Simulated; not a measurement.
All numbers below come from an electronic-structure code, DFT PBE, scalar-relativistic, plane waves, PAW. Settings: cutoff 420 eV, Γ-centred meshes spaced at most about 0.3 Å⁻¹ (2π included), Gaussian smearing. No spin polarisation.

These are static total energies at zero pressure.

Question: Order these relaxed structures of LiCl by energy, lowest first, with the energy over the lowest of them.
A.

```
CELL_PARAMETERS angstrom
6.78227 0.00000 0.00000
0.00000 6.78227 0.00000
0.00000 0.00000 6.78227
ATOMIC_POSITIONS crystal
Li 0.75000 0.50000 0.00000
Li 0.50000 0.00000 0.75000
Li 0.00000 0.75000 0.50000
Li 0.00000 0.25000 0.50000
Li 0.25000 0.50000 0.00000
Li 0.50000 0.00000 0.25000
Cl 0.50000 0.75000 0.00000
Cl 0.75000 0.00000 0.50000
Cl 0.00000 0.50000 0.75000
Cl 0.25000 0.00000 0.50000
Cl 0.00000 0.50000 0.25000
Cl 0.50000 0.25000 0.00000
```

B.

```
CELL_PARAMETERS angstrom
1.97012 -3.44853 0.00000
1.97012 3.44853 0.00000
0.00000 0.00000 9.20849
ATOMIC_POSITIONS crystal
Li 0.40209 0.59791 0.75000
Li 0.59791 0.40209 0.25000
Cl 0.92944 0.07056 0.25000
Cl 0.07056 0.92944 0.75000
```

Answer: A (0 meV/atom), B (70 meV/atom). Forms: A Pm-3n; B Cmcm. Counting Cl atoms around Li (those within 1.25 times the shortest such distance or 1.15 times the sum of covalent radii): A has Li 4; B has Li 3. Both come from invented guesses. Shaken at random and relaxed again, A came back. Shaken at random and relaxed again, B falls into a cell with space group P-3m1 (No. 164), 80 meV/atom lower, so it is a saddle point or a shallow minimum. The lowest form computed isn't among them: it has the wurtzite type, space group P6_3mc (No. 186), 21.0 Å³/atom, is reached from a Materials Project cell and lies 32 meV/atom below the best shown.

No dispersion correction is applied, so the spacing and binding between layers, chains or molecules are poorly described (Cmcm), and this can change margins and order among such cells. Cells without such a test can be saddle points. Some structure types and database cells were kept out of the candidates from the start, so a known form may be missing.
